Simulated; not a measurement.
## KFe2Se2: computed properties

Computed with DFT PBE, scalar-relativistic, plane waves, PAW.

Cutoff 420 eV; k points 14×14×14 on the computed 5-atom cell (Γ-centred); Gaussian smearing, width 0.10 eV; collinear spin from starting moments 0 3.1 3.1 0 0 μB.

The structure is relaxed at this level of theory with its symmetry kept. Whether it is the stable form of this composition wasn't checked.

The structure is tetragonal, space group I4/mmm (No. 139). Conventional cell: a = 3.755 Å, b = 3.755 Å, c = 14.951 Å, α = 90.00°, β = 90.00°, γ = 90.00°. Around K (site symmetry 4/mmm) lie 8 Se at 3.39 Å and 4 K at 3.76 Å. Around Fe (site symmetry -4m2) lie 4 Se at 2.49 Å and 4 Fe at 2.66 Å. Se (site symmetry 4mm) is surrounded by 4 Fe at 2.49 Å.

| Item | Value |
| --- | --- |
| Volume per atom | 21.09 Å³ |
| Formation energy from the elements' standard states (uncorrected) | -0.489 eV/atom |
| Kohn–Sham band gap | none (metal) |
| Density of states at the Fermi level | 2.04 states/eV per cell |
| Löwdin character within 0.5 eV of the Fermi level | Fe 3d 68 %, Se 4p 27 % |
| Bader charges (e) | K (1 in the cell) 0.78, Fe (2 in the cell) 0.53, Se (2 in the cell) -0.92 |
| Total moment | 5.99 μB per cell |
| Site moments (μB; atoms counted from 1 over the whole cell) | Fe (atom 2) 2.81, Fe (atom 3) 2.81, Se (atom 4) 0.06, Se (atom 5) 0.06 |

Moments started parallel, and an antiferromagnetic order may lie lower.

Only this magnetic start was tried.

Timing: 4 timed runs behind this took 4.4 s to 8.6 min of wall time each, on one thread of Arm Neoverse V1 (where recorded). Launch command of the longest: `dft run input.yaml --threads 1 --pin off --max-ram 2560MiB --backend cpu --events-out ev --progress --plain --runs-dir out`. Some hosts were shared, and the program was a development build.
